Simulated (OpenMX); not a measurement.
The system is GaNi.

```
CELL_PARAMETERS angstrom
2.88600 0.00000 0.00000
0.00000 2.88600 0.00000
0.00000 0.00000 2.88600
ATOMIC_POSITIONS crystal
Ga 0.00000 0.00000 0.00000
Ni 0.50000 0.50000 0.50000
```

```yaml
Program: OpenMX 3.8.5
Task: single point
Functional: PBE
Potentials_or_basis: OpenMX 2013 PBE set, Ga7.0-s3p2d2, Ni6.0H-s3p2d2, grid cutoff 500 Ry
k_mesh: 9 × 9 × 9
Occupations: fermi-dirac, width 0.05 eV
Spin: collinear spin, ferromagnetic start
Starting_moments: "[0.0, 1.0] μB"
```

On this cell: pressure 9.7 GPa; largest force zero by symmetry; net moment 0.00 μB per cell; band gap on the k mesh none (metal or under the smearing width).

The same run follows on a disturbed copy (atoms moved at random, drawn with an rms of 0.05 Å):

```
Ga Ni
1.0
     2.88600    0.00000    0.00000
     0.00000    2.88600    0.00000
     0.00000    0.00000    2.88600
Ga Ni
1 1
Cartesian
  -0.0226 0.0083 0.0014
  1.4868 1.4494 1.4647
```

Question: What changes?

Answer: The energy (extrapolated to zero smearing) moves by +8.5 meV/atom; pressure 10.1 GPa; largest force 0.473 eV/Å; net moment 0.00 μB per cell; band gap on the k mesh none (metal or under the smearing width).

Forces in eV/Å, atoms in the order of the input:
```
Ga   0.437 -0.018  0.154
Ni  -0.449  0.010 -0.147
```

Caveats: the basis of atomic orbitals isn't converged, which shifts pressures, moduli and gaps.

Of two timed runs behind this (PBE single point; inputs of 2 atoms), the shorter took 5.6 min of wall time and the longer 5.7 min, on one thread of Arm Neoverse V1. Launch command: `openmx GaNi.dat -nt 1 > GaNi.std`. The hosts were shared with other jobs, which can slow a run.
